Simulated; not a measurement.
Runs of the program on CSO. Symmetry: R3m, No. 160, trigonal system. Conventional cell: a = 6.588 Å, b = 6.588 Å, c = 6.071 Å, α = 90.00°, β = 90.00°, γ = 120.00°. S (site symmetry 3m) has 1 C at 1.56 Å as nearest neighbours. Around O (site symmetry 3m) lie 1 C at 1.18 Å. C (site symmetry 3m) is surrounded by 1 O at 1.18 Å. The cell comes from a database or a generator and needn't be the stable form of this composition.

| task | level | potentials or basis | cell | k mesh | cutoff (eV) | smearing | other keys | gap on the mesh (eV) | pressure (GPa) | largest force (eV/Å) |
| --- | --- | --- | --- | --- | --- | --- | --- | --- | --- | --- |
| phonons | BPBE | JTH PAW | volume scaled by 0.96 | 5 × 5 × 5 | 1380 | fixed | - | (b) | - | - |
| projected density of states | BPBE+D4 | JTH PAW | as given | 7 × 7 × 7 | 1380 | cold 0.1 eV | - | 4.96 | (a) | 0.63 |
| electrostatic potential | PBEsol | built-in PAW polarizable | as given | 7 × 7 × 7 | 420 | tetrahedron | scf.occupations.width = left out; scf.occupations.method = tetrahedron | 4.91 | -0.7 | 1.07 |
| single point | PBE0+D3(BJ) | SPMS NC | volume scaled by 1.04 | 4 × 4 × 4 | 1034 | fixed | - | 6.94 | (c) | 3.65 |

Alike in all rows: no spin polarisation.

Question: Fill in the values left out.

Answer: (a) -1.0; (b) 5.10; (c) -4.8.

Caveats: odd divisions of the mesh miss points on the zone boundary, where band edges often lie, so the gap on the mesh can be too wide (some runs); some modes are imaginary (some runs); the dispersion damping was fitted for another functional or another form of the correction (some runs); the PAW data sets come from PBE, with cores solved anew for the run's functional, which leaves a small shift of forces and pressure (some runs); forces of over 1 eV/Å show positions far from the minimum, so gaps and moduli don't describe the material at rest (some runs); with tetrahedron occupations forces and stress needn't match the slope of the energy (some runs); the potentials were made for another functional, which shifts forces and pressure (some runs).

A k mesh can miss the band edges.

Runs at the PBE level aren't shown here.

Time and hardware: 4 timed runs behind this took 1.4 to 58 s of wall time each, on 2 threads of AMD EPYC 9R45 (Zen 5) or Intel Xeon 6975P-C (Granite Rapids). For example: PBE0+D3(BJ) single point (3 atoms), 55 s; BPBE phonon run, 58 s. Launch command: `dft run input.yaml --threads 2 --pin off --max-ram 5120MiB --backend cpu --events-out ev --progress --plain --runs-dir out`. The times give a sense of scale, and aren't a controlled comparison. The hosts were shared, and the program was a development build.
